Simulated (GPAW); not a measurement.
Write an ASE script for GPAW 26.7.0 that does the following.

```
Task                : equation of state
Functional          : vdW-DF2
Potentials or basis : GPAW PAW data sets (gpaw-data 1.2.1)
Cutoff              : 600 eV
Basis               : pw
k mesh              : 6 × 6 × 6
Occupations         : fermi-dirac, width 0.05 eV
Spin                : no spin polarisation
Maxiter             : 150
Eos scales          : [0.94, 0.96, 0.98, 1.0, 1.02, 1.04, 1.06]
```

Crystal: GaSb.

```
Sb Ga
1.0
     0.00000    3.05900    3.05900
     3.05900    0.00000    3.05900
     3.05900    3.05900    0.00000
Sb Ga
1 1
Direct
  0.75000 0.75000 0.75000
  0.00000 0.00000 0.00000
```

These files were run (other wordings do the same):

run.py

```python
from ase import Atoms
from ase.eos import EquationOfState
from ase.io import Trajectory
from ase.units import GPa
from gpaw import GPAW, PW

atoms = Atoms(['Sb', 'Ga'],
              cell=[[0.0, 3.059, 3.059],
                    [3.059, 0.0, 3.059],
                    [3.059, 3.059, 0.0]],
              scaled_positions=[[0.75, 0.75, 0.75],
                                [0.0, 0.0, 0.0]],
              pbc=True)

traj = Trajectory('eos.traj', 'w')
volumes, energies = [], []
for x in [0.94, 0.96, 0.98, 1.0, 1.02, 1.04, 1.06]:
    a = atoms.copy()
    a.set_cell(atoms.cell * x**(1 / 3), scale_atoms=True)
    calc = GPAW(mode=PW(600),
                xc={'name': 'vdW-DF2', 'backend': 'libvdwxc'},
                kpts={'size': (6, 6, 6), 'gamma': True},
                occupations={'name': 'fermi-dirac', 'width': 0.05},
                nbands=18,
                convergence={'density': 1e-05, 'energy': 1e-05},
                maxiter=150,
                txt=f'eos-{x:.2f}.txt')
    a.calc = calc
    energies.append(a.get_potential_energy(force_consistent=True))
    volumes.append(a.get_volume())
    calc.write(f'eos-{x:.2f}.gpw')
    traj.write(a)
    print(f'{x:.2f} {volumes[-1]:10.4f} A^3 {energies[-1]:14.6f} eV', flush=True)

v0, e0, B = EquationOfState(volumes, energies, eos='birchmurnaghan').fit()
print(f'V0 = {v0:.4f} A^3, E0 = {e0:.6f} eV, B0 = {B / GPa:.2f} GPa')
```

Potentials or basis: GPAW PAW data sets (gpaw-data 1.2.1), pw.

Run with:

```bash
$ OMP_NUM_THREADS=1 python run.py
```

Results of the run:

The equilibrium volume is 32.97 Å³/atom (rough: see the caveat). The bulk modulus is 38 GPa (rough).

Caveat: the minimum lies near or beyond the end of the volumes run; the PAW data sets were made with another functional, which shifts forces and pressure a little.

Run time: 61 s on 1 thread of Arm Neoverse V2 (shared host), peak memory 0.36 GiB.
